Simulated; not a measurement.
# Ra: a sweep of LAPW's basis error target

The task here is to estimate one member of a computed series from the others.

Computed with an electronic-structure code (DFT, PBE, all-electron LAPW, scalar-relativistic, unless a step's input says otherwise).

## Starting point

Symmetry: Im-3m, No. 229, cubic system. Conventional cell: a = 5.148 Å, b = 5.148 Å, c = 5.148 Å, α = 90.00°, β = 90.00°, γ = 90.00°. Ra (site symmetry m-3m) is surrounded by 8 Ra at 4.46 Å.

Coordinates:

```cif
data_structure
_symmetry_space_group_name_H-M 'P 1'
_symmetry_Int_Tables_number 1
_cell_length_a 4.4583
_cell_length_b 4.4583
_cell_length_c 4.4583
_cell_angle_alpha 109.471
_cell_angle_beta 109.471
_cell_angle_gamma 109.471
_cell_volume 68.22
loop_
_atom_site_label
_atom_site_type_symbol
_atom_site_fract_x
_atom_site_fract_y
_atom_site_fract_z
_atom_site_occupancy
Ra1 Ra 0.00000 0.00000 0.00000 1
```

The geometry is a database entry used as it stands. It may stem from high pressure or temperature, or be incomplete, so it serves as a test cell.

Set-up of the first run:

input.yaml reads:

```yaml
crystal:
  lattice:
    - [-2.574, 2.574, 2.574]
    - [2.574, -2.574, 2.574]
    - [2.574, 2.574, -2.574]
  atoms:
    - { symbol: Ra, position: [0.0, 0.0, 0.0] }
kpoints:
  mp_grid: { grid: [11, 11, 11] }
scf:
  occupations: { method: fermi_dirac, width: 0.03 }
hamiltonian:
  xc: pbe
  pseudopotentials: { kind: all_electron, lapw: { basis_error: 0.03 } }
output:
  forces: true
  stress: true
  eigenvalues: true
```

Steps of the session up to this table: With basis error target 0.03 eV/atom; With basis error target 0.01 eV/atom; With basis error target 0.003 eV/atom; With basis error target 0.0001 eV/atom.

One table of the session follows, with a row left open; its other results are not shown here.

It belongs to the step «The sweep in one table». 

```
basis error target (eV/atom)  pressure (GPa)
                        0.03            0.29
                        0.01               ?
                       0.003            0.27
                      0.0001            0.27
```

Q: Estimate the row for basis error target (eV/atom) = 0.01 from the others.

Worked estimate for «pressure (GPa)». A straight line through the neighbours (0.03, 0.29) and (0.003, 0.27) gives 0.29 + (0.27 − 0.29) × (0.01 − 0.03) / (0.003 − 0.03) = 0.28; a parabola fitted to 3 rows on both sides gives 0.27.

As computed: pressure (GPa): 0.28. In «pressure (GPa)» the line misses by 0.00 and the parabola by -0.01.

Energies are those extrapolated to zero smearing.

Cost: 4 timed runs behind this needed 1.6 to 4.3 s of wall time each, on one thread (processor not recorded). The program was a development build.
